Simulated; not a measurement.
Crystal: BaF2 (Frankdicksonite).

```xyz
3
Lattice="0.0000 3.1000 3.1000 3.1000 0.0000 3.1000 3.1000 3.1000 0.0000" Properties=species:S:1:pos:R:3 pbc="T T T"
Ba    0.0000    0.0000    0.0000
F     4.6501    4.6501    4.6501
F     1.5500    1.5500    1.5500
```

- Program: an electronic-structure code
- Task: relaxation of cell and atoms
- Functional: RPBE
- Dispersion: D4
- Potentials or basis: built-in PAW
- Cutoff: 420 eV (not typed: the program's choice for these potentials)
- k mesh: 8 × 8 × 8
- Occupations: fermi-dirac, width 0.05 eV
- Spin: no spin polarisation

At the start: volume 19.86 Å³/atom.

Q: Where does the relaxation end?

A: It ends after 6 steps and the volume is 20.75 Å³/atom (+4.5 %); space group Fm-3m (No. 225, to 0.05 Å).

The path:
```
step  energy change (eV)  largest force (eV/Å)  volume (Å³)
   1              0.0000                0.0000        59.58
   2             -0.0125                0.0000        62.12
   3             -0.0127                0.0000        62.01
   4             -0.0193                0.0000        62.01
   5             -0.0189                0.0000        62.25
   6             -0.0194                0.0000        62.25
```

Final structure:
```cif
data_structure
_symmetry_space_group_name_H-M 'P 1'
_symmetry_Int_Tables_number 1
_cell_length_a 4.4485
_cell_length_b 4.4485
_cell_length_c 4.4485
_cell_angle_alpha 60.000
_cell_angle_beta 60.000
_cell_angle_gamma 60.000
_cell_volume 62.25
loop_
_atom_site_label
_atom_site_type_symbol
_atom_site_fract_x
_atom_site_fract_y
_atom_site_fract_z
_atom_site_occupancy
Ba1 Ba 0.00000 0.00000 0.00000 1
F1 F 0.75000 0.75000 0.75000 1
F2 F 0.25000 0.25000 0.25000 1
```

Caveat: the plane-wave basis is chosen anew once the cell has moved, so the energies of steps on either side of that aren't comparable; the pressure holds a Pulay correction of +0.3 GPa for the finite cutoff; the PAW data sets come from PBE, with cores solved anew for the run's functional, which leaves a small shift of forces and pressure.

The RPBE+D4 cell relaxation behind this (3 atoms in its input) took 7 s of wall time on 2 threads of Arm Neoverse V1, with a peak memory of 0.34 GiB. Command: `dft run input.yaml --threads 2 --pin off --max-ram 5632MiB --backend cpu --events-out ev --progress --plain --runs-dir out`. The host was shared with other jobs. The program was a development build.
